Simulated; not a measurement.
## Relaxation of Ta3Sn

Computed with an electronic-structure code, DFT PBEsol, scalar-relativistic, plane waves, PAW. Settings: 420 eV cutoff, 12×12×12 k-mesh, Gaussian smearing of 0.10 eV, no spin polarisation.

What was changed in Ta3Ru: Ru → Sn on all its sites, cell and atoms relaxed.

Spin–orbit coupling is left out, which can shift energies with elements as heavy as these.

Command:

```bash
dft run input.yaml --threads 1 --pin off --max-ram 2560MiB --backend cpu --events-out ev --progress --plain --runs-dir out
```

Input:

```yaml
crystal:
  lattice:
    - [0.0, 3.3180066674, 3.3180066674]
    - [3.3180066674, 0.0, 3.3180066674]
    - [3.3180066674, 3.3180066674, 0.0]
  atoms:
    - { symbol: Ta, position: [0.25, 0.25, 0.25] }
    - { symbol: Ta, position: [0.75, 0.75, 0.75] }
    - { symbol: Ta, position: [0.5, 0.5, 0.5] }
    - { symbol: Sn, position: [0.0, 0.0, 0.0] }
basis:
  ecutwfc: 420
kpoints:
  mp_grid: { grid: [12, 12, 12] }
hamiltonian:
  xc: pbesol
scf:
  occupations: { method: gaussian, width: 0.1 }
output:
  forces: true
  stress: true
  eigenvalues: true
relax:
  adjacent_minimum: "off"
  f_tol: 0.01
  max_steps: 60
  cell: { stress_tol: 0.1 }
```

F is the free energy. Steps run on the plane waves of an earlier cell, but the last one, and at times one on the way, on a freshly chosen basis, so a repeated geometry can differ a little in energy.

Steps:

```tsv
step	F − F(1) (eV)	largest force component (eV/Å)	V (Å³/atom)	P (GPa)
1	0.0000	0.000	18.264	-0.18
2	0.0003	0.000	18.188	0.61
3	-0.0001	0.000	18.247	0.00
4	0.0000	0.000	18.247	0.00
```

Relaxed structure:

```
CELL_PARAMETERS angstrom
0.00000 3.31697 3.31697
3.31697 0.00000 3.31697
3.31697 3.31697 0.00000
ATOMIC_POSITIONS crystal
Ta 0.25000 0.25000 0.25000
Ta 0.75000 0.75000 0.75000
Ta 0.50000 0.50000 0.50000
Sn 0.00000 0.00000 0.00000
```

Symmetry: Fm-3m, No. 225, cubic system. The conventional cell has a = 6.634 Å, b = 6.634 Å, c = 6.634 Å, α = 90.00°, β = 90.00°, γ = 90.00°. Ta (site symmetry -43m) has 4 Ta at 2.87 Å and 4 Sn at 2.87 Å as nearest neighbours. Ta (site symmetry m-3m) is surrounded by 8 Ta at 2.87 Å. Sn (site symmetry m-3m) has 8 Ta at 2.87 Å as nearest neighbours.

The run converged. It took 43 s on 1 thread of Arm Neoverse V1, on a shared host, peak memory 0.43 GiB.